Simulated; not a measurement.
Runs of the program on Gd. The structure is cubic, space group Im-3m (No. 229). The conventional cell has a = 4.050 Å, b = 4.050 Å, c = 4.050 Å, α = 90.00°, β = 90.00°, γ = 90.00°. Gd (site symmetry m-3m) is surrounded by 8 Gd at 3.51 Å. This isn't the form of Gd at room conditions, which is hcp.

```csv
task,level,spin,U,cell,k mesh,cutoff (eV),smearing,gap on the mesh (eV),pressure (GPa),moment (μB)
relaxation of cell and atoms,PBEsol+D4+U,"non-collinear, ferromagnetic start",Gd f U = 3.0 eV,relaxed,7 × 7 × 7,-,methfessel-paxton 0.1 eV,none,0.0,7.64
single point,RPBE,"collinear, ferromagnetic start",-,as given,9 × 9 × 9,163,gaussian 0.1 eV,none,(a),7.61
band structure,PBEsol,"collinear, ferromagnetic start",-,as given,9 × 9 × 9,163,fermi-dirac 0.05 eV,-,-2.3,7.60
band structure,r2SCAN,"collinear, ferromagnetic start",-,as given,9 × 9 × 9,163,fermi-dirac 0.05 eV,-,(b),7.99
band structure,LDA,"collinear, ferromagnetic start",-,as given,9 × 9 × 9,163,fermi-dirac 0.05 eV,-,-4.2,7.53
```

Alike in all rows: potentials or basis all-electron LAPW, scalar-relativistic; basis error allowed 0.001 eV/atom.

Task: Fill in the values left out.

Result: (a) 1.6; (b) 0.4.

Caveats: an open f shell can end in a state above the lowest; spin-orbit coupling is left out, which moves the levels of the heavy elements; the k mesh is thin for a metal, which can move the energy by tens of meV per atom (some runs); the magnetic state may not be the lowest (some runs); the program listed the state as in doubt (some runs); U is the effective U less J, on atomic orbitals that reach past the spheres (some runs); pairwise dispersion overbinds metals, which lowers pressure and volume (some runs).

A k mesh can miss the band edges, and the runs leave out spin-orbit coupling on Gd.

A gap of «none» marks a metal or a gap under the smearing width.

Runs at the PBE level aren't shown here.

Wall-clock times: LDA band structure, 6.5 s; PBEsol band structure, 8.4 s; RPBE single point, 8.7 s; r2SCAN band structure, 15 s; PBEsol+D4+U cell relaxation, 2.5 min. They ran on 2 threads of Intel Xeon Platinum 8175M (Skylake/Cascade Lake) or Intel Xeon Platinum 8488C (Sapphire Rapids). Launch command: `dft run input.yaml --threads 2 --pin off --max-ram 6144MiB --backend cpu --events-out ev --progress --plain --runs-dir out`. Each time covers all that its run computed. The hosts were shared, and the program was a development build.
